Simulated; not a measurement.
**SnS: short molecular dynamics of a 8-atom cell**

How do the atoms of SnS (Cmcm) move when started on their sites? Runs: r2SCAN, 30 steps of 2 fs at constant energy, with velocities drawn for 1000 K; r2SCAN, 30 steps of 1.5 fs at constant energy, with velocities drawn for 800 K. The cell is a 1×1×2 supercell of the structure relaxed with r2SCAN+rVV10.

The COD cell was measured well above room temperature, so it is larger than a cold one.

Program: an electronic-structure code. Level of theory: DFT, plane waves, PAW, no spin polarisation. These are calculated values, not measurements.

### Step 1. The structure to begin with

The cell holds 8 atoms (S4Sn4): a = 6.135 Å, b = 6.135 Å, c = 8.129 Å, α = 90.00°, β = 90.00°, γ = 141.35°.

Coordinates:

```xyz
8
Lattice="2.0303 -5.7896 0.0000 2.0303 5.7896 0.0000 0.0000 0.0000 8.1294" Properties=species:S:1:pos:R:3 pbc="T T T"
Sn    2.0303   -4.3392    1.0162
Sn    2.0303    4.3392    3.0485
S     2.0303   -1.7651    1.0162
S     2.0303    1.7651    3.0485
Sn    2.0303   -4.3392    5.0809
Sn    2.0303    4.3392    7.1132
S     2.0303   -1.7651    5.0809
S     2.0303    1.7651    7.1132
```

### Step 2. Run 1: r2SCAN

input.yaml

```yaml
crystal:
  lattice:
    - [2.0303195424, -5.7895544543, 0.0]
    - [2.0303195424, 5.7895544543, 0.0]
    - [0.0, 0.0, 8.1294164703]
  atoms:
    - { symbol: Sn, position: [0.874746023, 0.125253977, 0.125] }
    - { symbol: Sn, position: [0.125253977, 0.874746023, 0.375] }
    - { symbol: S, position: [0.6524406359, 0.3475593641, 0.125] }
    - { symbol: S, position: [0.3475593641, 0.6524406359, 0.375] }
    - { symbol: Sn, position: [0.874746023, 0.125253977, 0.625] }
    - { symbol: Sn, position: [0.125253977, 0.874746023, 0.875] }
    - { symbol: S, position: [0.6524406359, 0.3475593641, 0.625] }
    - { symbol: S, position: [0.3475593641, 0.6524406359, 0.875] }
kpoints:
  mp_grid: { grid: [4, 4, 2] }
hamiltonian:
  xc: r2scan
scf:
  occupations: { method: fermi_dirac, width: 0.086 }
md:
  ensemble: nve
  temperature: 1000
  timestep: 2.0
  n_steps: 30
  initial_velocities: maxwell_boltzmann
  seed: 4867
```

On the command line:

```bash
$ dft run input.yaml --threads 4 --pin off --max-ram 3686MiB --backend cpu --events-out ev --progress --plain --runs-dir out
```

The log of the run, cut to the lines that bear on the results:

```text
Warning: md: disabling space-group detection — thermal motion breaks the input geometry's symmetry, so no spatial operation reduces the k-mesh or symmetrises the density; time reversal is kept, so that k and −k are solved as one point where they differ and the mesh holds both, and exact [...]
Warning: RAYON_NUM_THREADS=4 ignored (pool sized by the plan → 4); use --threads N
[...]
Pseudopotentials: kind: paw
Pseudopotential: Sn, paw, valence charge 14, recommended cutoff 500 eV (meta_gga), Sn.paw
Pseudopotential: S, paw, valence charge 6, recommended cutoff 500 eV (meta_gga), S.paw
Functional definition: r2SCAN
[...]
Crystal: 8 atoms, lattice volume = 191.117 Å³
Basis set: ecut = 500 eV, 4871 PW (Γ), exchange–correlation on 180×180×240 points (64 copies of the dense FFT grid, shifted against one another)
Bands: 48, of which v1, the nominal top of the filled ones, is band 40 counted from 1 (39 counted from 0)
Symmetry: 1 space group operations
k-points: 20 of 32 (time reversal used)
[...]
SCF iter   1: F=—  HF=-27781.454198 eV  |F-HF|=—  |Δ(HF+E_count)|=         —  Δρ=5.44e-3  dr2=4.31e-2  dr2_τ=1.62e-2  ethr=1.77e-3  ⟨swp⟩=7.5  Hψ=3941  notcnv=0
[...]
md step     0: t =     0.00 fs  T =  1000.0 K  F+E_penalty+E_count = -27781.52034806 eV  E_kin = 0.904820 eV  conserved = -27780.61552807 eV  (8 SCF iters)
[...]
md step     7: t =    14.00 fs  T =   875.8 K  F+E_penalty+E_count = -27781.40780193 eV  E_kin = 0.792449 eV  conserved = -27780.61535293 eV  (2 SCF iters)
[...]
md step    14: t =    28.00 fs  T =   623.7 K  F+E_penalty+E_count = -27781.17943573 eV  E_kin = 0.564380 eV  conserved = -27780.61505580 eV  (3 SCF iters)
[...]
md step    21: t =    42.00 fs  T =   474.9 K  F+E_penalty+E_count = -27781.04474592 eV  E_kin = 0.429731 eV  conserved = -27780.61501483 eV  (3 SCF iters)
[...]
md step    28: t =    56.00 fs  T =   472.9 K  F+E_penalty+E_count = -27781.04310904 eV  E_kin = 0.427888 eV  conserved = -27780.61522084 eV  (2 SCF iters)
md step    29: t =    58.00 fs  T =   476.4 K  F+E_penalty+E_count = -27781.04630253 eV  E_kin = 0.431057 eV  conserved = -27780.61524597 eV  (2 SCF iters)
[...]
md step    30: t =    60.00 fs  T =   479.4 K  F+E_penalty+E_count = -27781.04900857 eV  E_kin = 0.433742 eV  conserved = -27780.61526706 eV  (7 SCF iters)
[...]
SCF iter   2: F=-27781.049009 eV  HF=-27781.049009 eV  |F-HF|=2.40e-10  |Δ(HF+E_count)|=  1.16e-10  Δρ=4.38e-7  dr2=2.76e-10  dr2_τ=1.58e-11  ethr=2.82e-12  ⟨swp⟩=4.0  Hψ=2931  notcnv=0
[...]
SCF converged after 2 iterations
Free energy (F): -27781.049009 eV
[...]
E sigma→0 (E₀):  -27781.048295 eV
Entropy (-TS):   -0.001428 eV (-0.179 meV/atom)
Fermi energy:    8.977842 eV
[...]
--- Forces (eV/Å), atoms counted from 1 ---
  atom   1  Sn    -0.04222446    -0.45123302     0.07452443
  atom   2  Sn    -0.26053073     0.13312726    -0.69619278
  atom   3  S     -0.37699497    -0.01845768     0.07243174
  atom   4  S      0.15770062     0.75568295    -0.24567867
  atom   5  Sn    -0.47745359    -0.83522088     0.64423294
  atom   6  Sn     0.20271310     0.14065079     0.33908598
  atom   7  S     -0.06189614    -0.08660900     0.01098750
  atom   8  S      0.85868975     0.36206749    -0.19938681
[...]
--- MD trajectory: 30 steps, t = 0.0 → 60.0 fs ---
  final state: T = 479.4 K   F+E_penalty+E_count = -27781.04900857 eV   E_kin = 0.433742 eV
  conserved energy: peak-to-peak 5.428e-4 eV (6.785e-5 eV/atom) over 60.0 fs
```

Wall time 5.7 min (4 threads of Arm Neoverse N1, shared host); peak memory 1.1 GiB.

### Step 3. The trajectory

One step in 2; energies are changes from step 0; msd is the mean square displacement from the start, the centre of mass held:

```tsv
time (fs)	T (K)	potential energy change (meV/atom)	total energy change (meV/atom)	msd S (Å²)	msd Sn (Å²)
0.0	1000	0.0	0.00	0.000	0.000
4.0	990	1.2	0.00	0.001	0.000
8.0	958	4.8	0.01	0.004	0.001
12.0	907	10.6	0.02	0.008	0.003
16.0	842	17.9	0.03	0.013	0.005
20.0	769	26.2	0.04	0.020	0.008
24.0	694	34.7	0.05	0.026	0.012
28.0	624	42.6	0.06	0.033	0.015
32.0	563	49.4	0.07	0.039	0.020
36.0	517	54.7	0.07	0.044	0.024
40.0	485	58.3	0.07	0.048	0.029
44.0	468	60.2	0.06	0.050	0.035
48.0	463	60.8	0.05	0.052	0.040
52.0	466	60.4	0.05	0.052	0.046
56.0	473	59.7	0.04	0.052	0.052
60.0	479	58.9	0.03	0.051	0.057
```

time (fs), T (K) and a bar:
```
      0.0       1000 ##############################
      2.0        998 ##############################
      6.0        976 #############################
      8.0        958 ############################
     10.0        934 ##########################
     14.0        876 #######################
     16.0        842 #####################
     18.0        806 ###################
     20.0        769 #################
     24.0        694 #############
     26.0        658 ###########
     28.0        624 #########
     32.0        563 ######
     34.0        538 ####
     36.0        517 ###
     40.0        485 #
     42.0        475 #
     44.0        468 
     46.0        464 
     50.0        464 
     52.0        466 
     54.0        469 
     58.0        476 #
     60.0        479 #
```

### Step 4. Positions and forces

Extended XYZ, with forces in eV/Å:

```xyz
8
Lattice="2.030 -5.790 0.000 2.030 5.790 0.000 0.000 0.000 8.129" Properties=species:S:1:pos:R:3:forces:R:3 pbc="T T T" time_fs=8.0 T=958 dE=0.0383
Sn    2.014   -4.318    1.003    0.037   -0.148   -0.058
Sn    2.057    4.330    3.078   -0.008   -0.225   -0.135
S     2.047   -1.772    1.015   -0.131    0.093    0.092
S     2.039    1.698    3.046   -0.146    0.347    0.088
Sn    2.052   -4.306    5.052    0.001   -0.311    0.045
Sn    2.014    4.328    7.116    0.010   -0.113    0.102
S     2.033   -1.781    5.099   -0.049    0.190   -0.072
S     1.945    1.729    7.135    0.286    0.166   -0.064
8
Lattice="2.030 -5.790 0.000 2.030 5.790 0.000 0.000 0.000 8.129" Properties=species:S:1:pos:R:3:forces:R:3 pbc="T T T" time_fs=16.0 T=842 dE=0.1432
Sn    1.998   -4.298    0.990    0.048   -0.356   -0.070
Sn    2.083    4.320    3.107   -0.020   -0.297   -0.262
S     2.061   -1.776    1.016   -0.247    0.217    0.174
S     2.045    1.638    3.045   -0.282    0.578    0.163
Sn    2.075   -4.275    5.023    0.016   -0.716    0.056
Sn    1.997    4.316    7.119    0.026   -0.139    0.196
S     2.036   -1.792    5.116   -0.095    0.432   -0.130
S     1.865    1.697    7.155    0.554    0.280   -0.127
8
Lattice="2.030 -5.790 0.000 2.030 5.790 0.000 0.000 0.000 8.129" Properties=species:S:1:pos:R:3:forces:R:3 pbc="T T T" time_fs=22.0 T=731 dE=0.2435
Sn    1.986   -4.284    0.980    0.034   -0.494   -0.048
Sn    2.102    4.311    3.128   -0.032   -0.301   -0.348
S     2.069   -1.777    1.019   -0.319    0.296    0.222
S     2.045    1.600    3.047   -0.359    0.699    0.201
Sn    2.091   -4.254    5.001    0.024   -0.994    0.055
Sn    1.984    4.307    7.122    0.043   -0.140    0.257
S     2.036   -1.796    5.128   -0.125    0.590   -0.158
S     1.811    1.676    7.169    0.734    0.343   -0.180
8
Lattice="2.030 -5.790 0.000 2.030 5.790 0.000 0.000 0.000 8.129" Properties=species:S:1:pos:R:3:forces:R:3 pbc="T T T" time_fs=30.0 T=592 dE=0.3696
Sn    1.971   -4.268    0.966   -0.009   -0.622    0.009
Sn    2.128    4.298    3.154   -0.056   -0.264   -0.450
S     2.074   -1.773    1.027   -0.390    0.356    0.259
S     2.040    1.561    3.052   -0.405    0.808    0.215
Sn    2.114   -4.230    4.972    0.012   -1.254    0.069
Sn    1.968    4.294    7.127    0.071   -0.121    0.321
S     2.035   -1.791    5.140   -0.150    0.697   -0.170
S     1.753    1.653    7.184    0.928    0.399   -0.254
8
Lattice="2.030 -5.790 0.000 2.030 5.790 0.000 0.000 0.000 8.129" Properties=species:S:1:pos:R:3:forces:R:3 pbc="T T T" time_fs=38.0 T=499 dE=0.4539
Sn    1.955   -4.255    0.952   -0.059   -0.667    0.073
Sn    2.154    4.284    3.178   -0.091   -0.196   -0.537
S     2.071   -1.763    1.039   -0.431    0.341    0.261
S     2.028    1.538    3.062   -0.372    0.868    0.178
Sn    2.136   -4.213    4.944   -0.042   -1.325    0.129
Sn    1.952    4.280    7.134    0.103   -0.082    0.361
S     2.030   -1.772    5.149   -0.155    0.634   -0.156
S     1.712    1.639    7.195    1.047    0.427   -0.309
8
Lattice="2.030 -5.790 0.000 2.030 5.790 0.000 0.000 0.000 8.129" Properties=species:S:1:pos:R:3:forces:R:3 pbc="T T T" time_fs=44.0 T=468 dE=0.4817
Sn    1.943   -4.247    0.942   -0.083   -0.647    0.105
Sn    2.173    4.273    3.194   -0.126   -0.129   -0.593
S     2.064   -1.750    1.052   -0.440    0.279    0.236
S     2.014    1.531    3.071   -0.289    0.880    0.110
Sn    2.152   -4.204    4.924   -0.119   -1.259    0.218
Sn    1.940    4.269    7.141    0.128   -0.042    0.375
S     2.025   -1.750    5.154   -0.143    0.484   -0.130
S     1.694    1.633    7.199    1.072    0.433   -0.322
8
Lattice="2.030 -5.790 0.000 2.030 5.790 0.000 0.000 0.000 8.129" Properties=species:S:1:pos:R:3:forces:R:3 pbc="T T T" time_fs=52.0 T=466 dE=0.4835
Sn    1.927   -4.240    0.929   -0.083   -0.564    0.111
Sn    2.197    4.257    3.213   -0.185   -0.017   -0.655
S     2.046   -1.730    1.072   -0.425    0.145    0.171
S     1.990    1.537    3.085   -0.102    0.850   -0.040
Sn    2.174   -4.199    4.897   -0.273   -1.066    0.401
Sn    1.925    4.255    7.151    0.164    0.032    0.370
S     2.016   -1.713    5.158   -0.109    0.204   -0.072
S     1.689    1.633    7.199    1.014    0.417   -0.287
8
Lattice="2.030 -5.790 0.000 2.030 5.790 0.000 0.000 0.000 8.129" Properties=species:S:1:pos:R:3:forces:R:3 pbc="T T T" time_fs=60.0 T=479 dE=0.4713
Sn    1.910   -4.235    0.917   -0.042   -0.451    0.075
Sn    2.221    4.241    3.228   -0.261    0.133   -0.696
S     2.021   -1.706    1.096   -0.377   -0.018    0.072
S     1.965    1.559    3.098    0.158    0.756   -0.246
Sn    2.194   -4.199    4.873   -0.477   -0.835    0.644
Sn    1.911    4.241    7.163    0.203    0.141    0.339
S     2.004   -1.673    5.161   -0.062   -0.087    0.011
S     1.703    1.641    7.193    0.859    0.362   -0.199
```

[end of part 1 of 2]
